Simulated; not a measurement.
**TaRu under changes of volume**

One of the cells (16.122 Å³/atom); the others are scaled copies at fixed shape and fractional positions:

```
Ta Ru
1.0
     1.65412   -2.34161    0.00000
     1.65412    2.34161    0.00000
     0.00000    0.00000    4.16242
Ta Ru
1 1
Direct
  0.50000 0.50000 0.50000
  0.00000 0.00000 0.00000
```

The cell comes from a database or a generator and needn't be the stable form of this composition.

* Program: an electronic-structure code
* Functional: LDA
* Potentials or basis: all-electron LAPW, scalar-relativistic
* Cutoff: 296 eV (chosen from the basis error)
* Basis error allowed: 0.001 eV/atom
* k mesh: 10 × 10 × 7
* Occupations: fermi-dirac, width 0.05 eV
* Spin: no spin polarisation

```tsv
volume (Å³/atom)	energy over the lowest point (meV/atom)	pressure (GPa)
15.155	0.00	1.4
15.477	?	?
15.800	17.23	-9.4
16.122	40.93	-13.9
16.445	73.25	-17.9
16.767	113.27	-21.6
17.090	160.13	-24.8
```

Question: What does the run at 15.477 Å³/atom give?

Answer: Energy over the lowest point 3.20 meV/atom; pressure -4.3 GPa.

Worked out: A Birch-Murnaghan fit of order 3 (a polynomial in V^(-2/3)) to the other rows has its minimum at 15.23 Å³/atom with B0 = V·E''(V) = 279 GPa and B' = 4.5 at fixed shape and positions, which overstates the stiffness. It gives 3.17 meV/atom at 15.477 Å³/atom, against the run's 3.20, and -dE/dV = -4.4 GPa, against -4.3.

Energies are extrapolated to zero smearing.

The runs don't all hold the same shells in valence.

Cost: 7 timed runs behind this (LDA single point; inputs of 2 atoms) took 58 to 77 s of wall time each (median 63 s), on one thread of Intel Xeon Platinum 8259CL (Skylake/Cascade Lake). Launch command: `dft run input.yaml --threads 1 --pin off --max-ram 3072MiB --backend cpu --events-out ev --progress --plain --runs-dir out`. The hosts were shared with other jobs. The program was a development build.
